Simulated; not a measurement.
YTe:

```xyz
2
Lattice="0.0000 3.0400 3.0400 3.0400 0.0000 3.0400 3.0400 3.0400 0.0000" Properties=species:S:1:pos:R:3 pbc="T T T"
Te    0.0000    0.0000    0.0000
Y     3.0400    3.0400    3.0400
```

Base run:

```yaml
Program: an electronic-structure code
Functional: LDA
Potentials_or_basis: all-electron LAPW, scalar-relativistic
Cutoff: 187 eV
Density_cutoff: 749 eV
Basis_error_allowed: 0.001 eV/atom
k_mesh: 8 × 8 × 8
Occupations: fermi-dirac, width 0.05 eV
Spin: no spin polarisation
```

Its results: pressure -1.7 GPa.

Task: The run is repeated on the same cell with these changes: functional from LDA to r2SCAN. What comes out?

Result: Pressure 3.1 GPa.

Not every run made on this cell is shown here.

Timing: of two timed runs behind this (inputs of 2 atoms), the shorter took 12 s of wall time and the longer 17 s, on one thread of Arm Neoverse V2. The hosts were shared, and the program was a development build.
